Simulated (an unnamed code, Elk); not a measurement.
**Where the states of Pt lie**

```yaml
crystal:
  lattice:
    - [0.00000, 1.95790, 1.95790]
    - [1.95790, 0.00000, 1.95790]
    - [1.95790, 1.95790, 0.00000]
  atoms:
    - { symbol: Pt, position: [0.00000, 0.00000, 0.00000] }
```

The cell comes from COD entry 9012957, which wasn't checked; take it as a given geometry. It is an old determination, and later ones may differ.

No spin–orbit coupling, which matters for the heavy atoms here.

Method: Elk 11.2.3 with local patches, DFT, PBE, all-electron APW+lo, Dirac cores, scalar-relativistic bands.

Numerical set-up: a Γ-centred 13×13×13 k mesh, Fermi–Dirac smearing of 0.0816 eV, R·Kmax = 8 on the mean sphere radius, lmax = 10, no spin polarisation; the unnamed code's LAPW agrees with Elk's plain run of this crystal in finding no gap (where the two part, Elk's levels and gaps are left out).

Which of the resolved shells contributes most within 0.3 eV of the Fermi level?

Pt d, with 93 % of all states there; Pt p follows with 1 %.

Where is the centre of the filled Pt d states between -15 eV and the top of the filled states?

-3.25 eV from the Fermi level.

Tabulate the density of states.

States per eV and cell, averaged over 0.4 eV, from -10.1 to 6.6 eV, with energies (bin centres) from the Fermi level; empty bins are left out. The partial columns, the largest 5 alone, are parts inside the muffin-tin spheres by angular momentum, or the part between the spheres (interstitial), summed over atoms of an element.
| E (eV) | total | Pt d | interstitial | Pt s | Pt p | Pt f |
| --- | --- | --- | --- | --- | --- | --- |
| -10.1 | 0.02 | 0.00 | 0.01 | 0.01 | 0.00 | 0.00 |
| -9.7 | 0.05 | 0.00 | 0.02 | 0.02 | 0.00 | 0.00 |
| -9.3 | 0.07 | 0.00 | 0.03 | 0.03 | 0.00 | 0.00 |
| -8.9 | 0.09 | 0.00 | 0.04 | 0.04 | 0.00 | 0.00 |
| -8.5 | 0.12 | 0.01 | 0.05 | 0.05 | 0.01 | 0.00 |
| -8.1 | 0.15 | 0.01 | 0.07 | 0.06 | 0.01 | 0.00 |
| -7.7 | 0.22 | 0.03 | 0.09 | 0.08 | 0.01 | 0.00 |
| -7.4 | 0.43 | 0.13 | 0.16 | 0.12 | 0.02 | 0.00 |
| -7.0 | 0.81 | 0.36 | 0.26 | 0.15 | 0.03 | 0.00 |
| -6.6 | 1.22 | 0.67 | 0.35 | 0.15 | 0.04 | 0.00 |
| -6.2 | 1.40 | 0.88 | 0.36 | 0.11 | 0.04 | 0.00 |
| -5.8 | 1.27 | 0.86 | 0.30 | 0.06 | 0.04 | 0.00 |
| -5.4 | 0.96 | 0.69 | 0.22 | 0.02 | 0.04 | 0.00 |
| -5.0 | 1.23 | 0.89 | 0.27 | 0.01 | 0.06 | 0.01 |
| -4.7 | 1.32 | 0.99 | 0.26 | 0.01 | 0.05 | 0.01 |
| -4.3 | 1.44 | 1.08 | 0.27 | 0.02 | 0.06 | 0.01 |
| -3.9 | 1.85 | 1.37 | 0.34 | 0.03 | 0.09 | 0.01 |
| -3.5 | 2.09 | 1.61 | 0.35 | 0.03 | 0.09 | 0.01 |
| -3.1 | 1.30 | 1.02 | 0.20 | 0.02 | 0.05 | 0.01 |
| -2.7 | 1.24 | 0.96 | 0.19 | 0.02 | 0.06 | 0.01 |
| -2.3 | 1.32 | 1.07 | 0.18 | 0.01 | 0.05 | 0.01 |
| -2.0 | 1.44 | 1.21 | 0.16 | 0.01 | 0.04 | 0.01 |
| -1.6 | 1.22 | 1.05 | 0.12 | 0.01 | 0.03 | 0.01 |
| -1.2 | 1.08 | 0.96 | 0.09 | 0.01 | 0.02 | 0.01 |
| -0.8 | 1.12 | 1.01 | 0.08 | 0.01 | 0.02 | 0.01 |
| -0.4 | 1.54 | 1.42 | 0.08 | 0.01 | 0.02 | 0.01 |
| 0.0 | 1.67 | 1.56 | 0.08 | 0.01 | 0.02 | 0.01 |
| 0.4 | 0.79 | 0.72 | 0.04 | 0.01 | 0.01 | 0.00 |
| 0.7 | 0.31 | 0.25 | 0.03 | 0.01 | 0.02 | 0.00 |
| 1.1 | 0.29 | 0.20 | 0.04 | 0.02 | 0.03 | 0.00 |
| 1.5 | 0.28 | 0.18 | 0.05 | 0.02 | 0.03 | 0.00 |
| 1.9 | 0.28 | 0.17 | 0.05 | 0.02 | 0.04 | 0.00 |
| 2.3 | 0.29 | 0.16 | 0.06 | 0.03 | 0.04 | 0.00 |
| 2.7 | 0.29 | 0.15 | 0.06 | 0.03 | 0.04 | 0.00 |
| 3.1 | 0.28 | 0.13 | 0.06 | 0.03 | 0.04 | 0.00 |
| 3.4 | 0.27 | 0.12 | 0.07 | 0.04 | 0.04 | 0.00 |
| 3.8 | 0.26 | 0.11 | 0.07 | 0.04 | 0.04 | 0.00 |
| 4.2 | 0.25 | 0.09 | 0.07 | 0.05 | 0.04 | 0.00 |
| 4.6 | 0.25 | 0.08 | 0.07 | 0.05 | 0.04 | 0.01 |
| 5.0 | 0.24 | 0.07 | 0.06 | 0.06 | 0.04 | 0.01 |
| 5.4 | 0.19 | 0.05 | 0.05 | 0.05 | 0.03 | 0.01 |
| 5.8 | 0.19 | 0.05 | 0.05 | 0.06 | 0.02 | 0.01 |
| 6.1 | 0.29 | 0.09 | 0.07 | 0.10 | 0.03 | 0.01 |
| 6.5 | 0.31 | 0.09 | 0.08 | 0.09 | 0.04 | 0.01 |

Wall-clock: unnamed code, 28 s on one thread (processor not recorded). The unnamed code was a development build.
